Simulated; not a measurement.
**TiCo2: tests of the settings**

An exercise on one series of results from a longer session: the logs are not shown, and one member is left open.

Computed with an electronic-structure code (DFT r2SCAN, scalar-relativistic, plane waves, PAW for the base; runs at other levels say so in their headings and inputs, unless a step's input says otherwise).

1 further run of the same task is left out (set aside as unsound or not needed).

## The starting structure

Symmetry: Fd-3m, No. 227, cubic system. Conventional cell: a = 6.704 Å, b = 6.704 Å, c = 6.704 Å, α = 90.00°, β = 90.00°, γ = 90.00°. Ti (site symmetry -43m) has 12 Co at 2.78 Å and 4 Ti at 2.90 Å in its first shell of neighbours. Co (site symmetry -3m) is surrounded by 6 Co at 2.37 Å and 6 Ti at 2.78 Å.

As a file:

```cif
data_structure
_symmetry_space_group_name_H-M 'P 1'
_symmetry_Int_Tables_number 1
_cell_length_a 4.7404
_cell_length_b 4.7404
_cell_length_c 4.7404
_cell_angle_alpha 60.000
_cell_angle_beta 60.000
_cell_angle_gamma 60.000
_cell_volume 75.33
loop_
_atom_site_label
_atom_site_type_symbol
_atom_site_fract_x
_atom_site_fract_y
_atom_site_fract_z
_atom_site_occupancy
Ti1 Ti 0.50000 0.50000 0.50000 1
Ti2 Ti 0.75000 0.75000 0.75000 1
Co1 Co 0.12500 0.12500 0.12500 1
Co2 Co 0.62500 0.12500 0.12500 1
Co3 Co 0.12500 0.12500 0.62500 1
Co4 Co 0.12500 0.62500 0.12500 1
```

The structure comes from the Crystallography Open Database; it is used as listed.

## The base run, which the others are set against

input.yaml

```yaml
crystal:
  lattice:
    - [0.0, 3.352, 3.352]
    - [3.352, 0.0, 3.352]
    - [3.352, 3.352, 0.0]
  atoms:
    - { symbol: Ti, position: [0.5, 0.5, 0.5], spin: -0.75 }
    - { symbol: Ti, position: [0.75, 0.75, 0.75], spin: -0.75 }
    - { symbol: Co, position: [0.125, 0.125, 0.125], spin: 1.7 }
    - { symbol: Co, position: [0.625, 0.125, 0.125], spin: 1.7 }
    - { symbol: Co, position: [0.125, 0.125, 0.625], spin: 1.7 }
    - { symbol: Co, position: [0.125, 0.625, 0.125], spin: 1.7 }
basis:
  ecutwfc: 500
kpoints:
  mp_grid: { grid: [10, 10, 10] }
hamiltonian:
  xc: r2scan
scf:
  occupations: { method: gaussian, width: 0.1 }
output:
  forces: true
  stress: true
  eigenvalues: true
  populations: true
  write_density: true
  write_potential: true
  elf: true
  volumetric_format: npy
magnetization:
  spin_polarized: true
```

It was run beforehand and gave: -4256.0563 eV/atom at zero smearing, pressure -1.32 GPa, largest force 0.000 eV/Å, no gap on the mesh, site moments Ti -0.67 (×2), Co +1.55 (×4) μB, in 23 SCF cycles and 3.1 min.

The first run:

input.yaml

```yaml
crystal:
  lattice:
    - [0.0, 3.352, 3.352]
    - [3.352, 0.0, 3.352]
    - [3.352, 3.352, 0.0]
  atoms:
    - { symbol: Ti, position: [0.5, 0.5, 0.5], spin: -0.73 }
    - { symbol: Ti, position: [0.75, 0.75, 0.75], spin: -0.73 }
    - { symbol: Co, position: [0.125, 0.125, 0.125], spin: 1.71 }
    - { symbol: Co, position: [0.625, 0.125, 0.125], spin: 1.71 }
    - { symbol: Co, position: [0.125, 0.125, 0.625], spin: 1.71 }
    - { symbol: Co, position: [0.125, 0.625, 0.125], spin: 1.71 }
basis:
  ecutwfc: 420
kpoints:
  mp_grid: { grid: [10, 10, 10] }
hamiltonian:
  xc: lda
scf:
  occupations: { method: gaussian, width: 0.1 }
output:
  forces: true
  stress: true
  eigenvalues: true
  populations: true
magnetization:
  spin_polarized: true
```

Launch:

```console
$ dft run input.yaml --threads 1 --pin off --max-ram 2560MiB --backend cpu --events-out ev --progress --plain --runs-dir out
```

Steps of the session up to this table: Functional set to LDA; Functional: PBE; Functional set to PBEsol.

One of the session's tables, all rows but one given; the rest of the session is left out.

It belongs to the step «The sweep of the functional side by side». 

| functional | pressure (GPa) |
| --- | --- |
| r2SCAN | -1.3 |
| LDA | ? |
| PBE | -3.5 |
| PBEsol | -11.7 |

Q: Estimate the row for LDA from the others.

**Answer.** pressure (GPa): -19.8. In the column «pressure (GPa)» it is the lowest.

To keep in mind: The magnetic state reached may not be the lowest one. Warnings in the runs' records: stability check not made, seeded moment not kept, pbe made norm conserving files.

Wall times with 6 atoms in the input, where recorded: PBE single point, 45 s; PBEsol single point, 46 s; LDA single point, 3.1 min; r2SCAN single point (3 runs), 2.2 to 4.2 min each. They ran on one thread of Intel Xeon Platinum 8259CL (Skylake/Cascade Lake) or Intel Xeon at 2.7 GHz. Each time covers all that its run computed. The hosts were shared, and the program was a development build.
